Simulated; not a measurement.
# TaAl3: the effect of functional

TaAl3:

```xyz
4
Lattice="-1.9206 1.9206 4.2701 1.9206 -1.9206 4.2701 1.9206 1.9206 -4.2701" Properties=species:S:1:pos:R:3 pbc="T T T"
Ta    0.0000    0.0000    4.2701
Al    1.9206    0.0000    2.1351
Al    0.0000    1.9206    2.1351
Al    0.0000    0.0000    0.0000
```

Alike in all runs:

```yaml
Program: an electronic-structure code
Task: band structure
Potentials_or_basis: all-electron LAPW, scalar-relativistic
Basis_error_allowed: 0.002 eV/atom
k_mesh: 10 × 10 × 10
Occupations: fermi-dirac, width 0.05 eV
Spin: no spin polarisation
```

```csv
functional,cutoff,pressure (GPa)
PBEsol,205 eV (chosen from the basis error),?
LDA,206 eV (chosen from the basis error),-4.9
r2SCAN,205 eV (chosen from the basis error),-1.0
```

Q: What does the run with functional PBEsol give?

A: Pressure -1.6 GPa.

Cost: 3 timed runs behind this (inputs of 4 atoms) took 43 to 46 s of wall time each, on 2 threads of AMD EPYC 7R43 (Zen 3). The hosts were shared, and the program was a development build.
